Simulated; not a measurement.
Te on an O site in Al2O3, calculated

Computed with a plane-wave PAW code (scalar-relativistic, PAW set soft_2): PBE, no spin polarisation, 420 eV cutoff, k-mesh 2×2×2 shifted by half a step.

The relaxed host crystal (Kohn–Sham gap 5.85 eV):

```
CELL_PARAMETERS angstrom
2.40430 1.38812 4.37491
-2.40430 1.38812 4.37491
0.00000 -2.77625 4.37491
ATOMIC_POSITIONS crystal
Al 0.14787 0.14787 0.14787
Al 0.35213 0.35213 0.35213
Al 0.64787 0.64787 0.64787
Al 0.85213 0.85213 0.85213
O 0.94384 0.55616 0.25000
O 0.44384 0.75000 0.05616
O 0.55616 0.25000 0.94384
O 0.25000 0.94384 0.55616
O 0.75000 0.05616 0.44384
O 0.05616 0.44384 0.75000
```

Supercell of 40 atoms, rows of the matrix [[-1,1,1],[1,-1,1],[1,1,-1]] times the cell vectors; Te on an O site at (0.944, 0.556, 0.250) in fractions of the cell above. Atoms are relaxed at the host's cell.

Distances from the Te atom (Å), by shell of the perfect crystal:

| shell | perfect crystal | relaxed, charge 0 |
| --- | --- | --- |
| 2 Al | 1.87 | 2.25 |
| 2 Al | 1.99 | 2.33 |
| 2 O | 2.55 | 2.83 |
| 2 O | 2.65 | 2.82 |

```tsv
charge	gap of the cell on the mesh (eV)	carriers
0	4.59	none in the bands
```

On this mesh the host's own supercell has a gap of 6.95 eV.

Formation energy of the neutral defect: 14.64 eV, taking atoms from and to the elements' standard states (no corrections for gases), so it belongs to those chemical potentials alone.

Relaxed cell at charge 0:

```
Al2O3 Te_O charge 0
1.0
    -4.8086   -2.7762    4.3749
     4.8086   -2.7762    4.3749
     0.0000    5.5525    4.3749
Al Te O
16 1 23
Direct
  0.1369 0.1461 0.1670
  0.6464 0.6509 0.1421
  0.6523 0.1484 0.6418
  0.1231 0.6463 0.6403
  0.3491 0.3536 0.3579
  0.8539 0.8631 0.3330
  0.8516 0.3477 0.8582
  0.3537 0.8769 0.8597
  0.7057 0.6463 0.6014
  0.1391 0.1534 0.6429
  0.1467 0.6493 0.1425
  0.6466 0.1471 0.1565
  0.8466 0.8609 0.8571
  0.3537 0.2943 0.8986
  0.3507 0.8533 0.3575
  0.8529 0.3534 0.3435
  0.4254 0.5746 0.7500
  0.9028 0.0972 0.7500
  0.9006 0.5994 0.2516
  0.4006 0.0994 0.2484
  0.4023 0.2295 0.5941
  0.9084 0.7705 0.5813
  0.9005 0.2498 0.1017
  0.4011 0.7616 0.1065
  0.6048 0.7608 0.3900
  0.0922 0.2500 0.4035
  0.0860 0.7575 0.9061
  0.6057 0.2328 0.9133
  0.7672 0.3943 0.5867
  0.2425 0.9140 0.5939
  0.2392 0.3952 0.1100
  0.7500 0.9078 0.0965
  0.2384 0.5989 0.3935
  0.7502 0.0995 0.3983
  0.7705 0.5977 0.9059
  0.2295 0.0916 0.9187
  0.5928 0.4072 0.2500
  0.0951 0.9049 0.2500
  0.0815 0.3964 0.7455
  0.6036 0.9185 0.7545
```

Caveats: semilocal functionals make gaps too small, which shifts levels too; small supercell, so energies and levels can be off by tenths of an eV; the atoms kept the symmetry of the start, so a distorted state could lie lower.

Run times: 4 of the runs behind this (inputs of 10 to 40 atoms) needed 1.2 to 31 s of wall time each, on 8 threads of Arm Neoverse V2. Of these: PBE single point (40 atoms), 1.2 s; PBE cell relaxation (10 atoms), 3.4 s; PBE relaxation (40 atoms), 31 s. Launch command: `dft run input.yaml --threads 8 --pin off --max-ram 16384MiB --backend cpu --events-out ev --progress --plain --runs-dir out`. Each time covers all that its run computed. The machines were shared, so the times are rough. The program was a development build.
